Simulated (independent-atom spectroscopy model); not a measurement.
**CaGe: calculated X-ray and electron spectroscopy data**

Density 3.786 g/cm³ (from a DFT-relaxed cell); formula mass 113 g/mol; mass fractions Ca 35.6 %, Ge 64.4 %.

**X-ray fluorescence.** Simulated primary fluorescence of a thick homogeneous sample (Sherman equation, xraylib cascade cross sections); no secondary enhancement or detector response. Only a fixed set of main lines is modelled (Kα, Kβ; from Sc Lℓ, Lη, Lα, Lβ1-4,6,15, Lγ1-3; from Gd Mα and Mβ, which are rough), and Siegbahn partners within 80 eV are merged at their weighted mean. Lines under 1 keV or 0.3 % are left out.

Conditions: 20.216 keV photons, incidence 45°, take-off 45° from the surface.

| energy (keV) | assignment | relative intensity | depth (μm) |
| --- | --- | --- | --- |
| 3.690 | Ca Kα1,2 | 1.1 | 4.2 |
| 9.876 | Ge Kα1,2 | 100.0 | 21 |
| 10.980 | Ge Kβ1,3 | 17.2 | 25 |
| 11.101 | Ge Kβ2 | 0.38 | 25 |

The depth is the 1/e sampling depth of each line in this geometry.

**Photoelectron survey.** Peak areas are calculated for a homogeneous solid (computed cross sections, dipole angular factors, TPP-2M paths, tabulated binding energies of the elements, no chemical shifts). The TPP-2M gap parameter is set to 0, which shortens the paths if the solid is an insulator. Listed are full shells bound by more than 14 eV, with kinetic energy above 150 eV and area above 1 % of the strongest (a doublet is listed only if both partners pass the cuts on binding and kinetic energy, and then whole if its stronger partner passes 1 %); Auger lines and the 2s levels of N, O and F are left out, and shallow levels are bands in real solids.

Conditions: photon energy 1253.6 eV, 54.7° between source and analyser.

| binding energy (eV) | assignment | relative intensity |
| --- | --- | --- |
| 25.4 | Ca 3p | 18.9 |
| 29.2 | Ge 3d5/2 | 34.6 |
| 29.8 | Ge 3d3/2 | 23.7 |
| 44.3 | Ca 3s | 11.4 |
| 120.8 | Ge 3p3/2 | 77.0 |
| 124.9 | Ge 3p1/2 | 39.7 |
| 180.1 | Ge 3s | 35.2 |
| 346.2 | Ca 2p3/2 | 100.0 |
| 349.7 | Ca 2p1/2 | 51.1 |
| 438.4 | Ca 2s | 62.2 |

**Photon attenuation.** Mixture-rule values, computed from tabulated elemental coefficients (Elam et al. 2002): photoabsorption, coherent and incoherent scattering.

| hν (keV) | μ/ρ (cm²/g) | half-value layer (mm) | photo (%) | coherent (%) | incoherent (%) |
| --- | --- | --- | --- | --- | --- |
| 2.15 | 1686 | 0.00109 | 99.8 | 0.2 | 0.0 |
| 5 | 373.7 | 0.00490 | 99.3 | 0.7 | 0.0 |
| 10 | 57.34 | 0.0319 | 97.5 | 2.4 | 0.1 |
| 11.6 | 136.2 | 0.0134 | 99.1 | 0.8 | 0.1 |
| 17.48 | 46.05 | 0.0398 | 98.3 | 1.5 | 0.2 |
| 20 | 31.85 | 0.0575 | 97.8 | 1.8 | 0.4 |
| 59.54 | 1.569 | 1.17 | 84.9 | 6.6 | 8.5 |
| 100 | 0.4491 | 4.08 | 62.1 | 9.4 | 28.5 |
| 150 | 0.2201 | 8.32 | 37.0 | 9.1 | 53.9 |
| 327 | 0.1066 | 17.2 | 7.6 | 4.2 | 88.2 |

**Electron-excited X-ray lines.** Line intensities are computed for a thin foil, without absorption or detector efficiency. Only a fixed set of main lines is modelled (Kα, Kβ; from Sc Lℓ, Lη, Lα, Lβ1-4,6,15, Lγ1-3; from Gd Mα and Mβ, which are rough), and Siegbahn partners within 80 eV are merged at their weighted mean. Lines under 0.5 % are left out.

Conditions: 100 keV beam, spectrum up to 20 keV.

| energy (keV) | assignment | relative intensity |
| --- | --- | --- |
| 1.037 | Ge Lℓ | 4.9 |
| 1.068 | Ge Lη | 1.9 |
| 1.188 | Ge Lα1,2 | 100.0 |
| 1.219 | Ge Lβ1 | 42.3 |
| 1.291 | Ge Lβ3,4 | 5.5 |
| 3.690 | Ca Kα1,2 | 94.8 |
| 4.013 | Ca Kβ1,3 | 11.9 |
| 9.876 | Ge Kα1,2 | 71.3 |
| 10.980 | Ge Kβ1,3 | 10.2 |
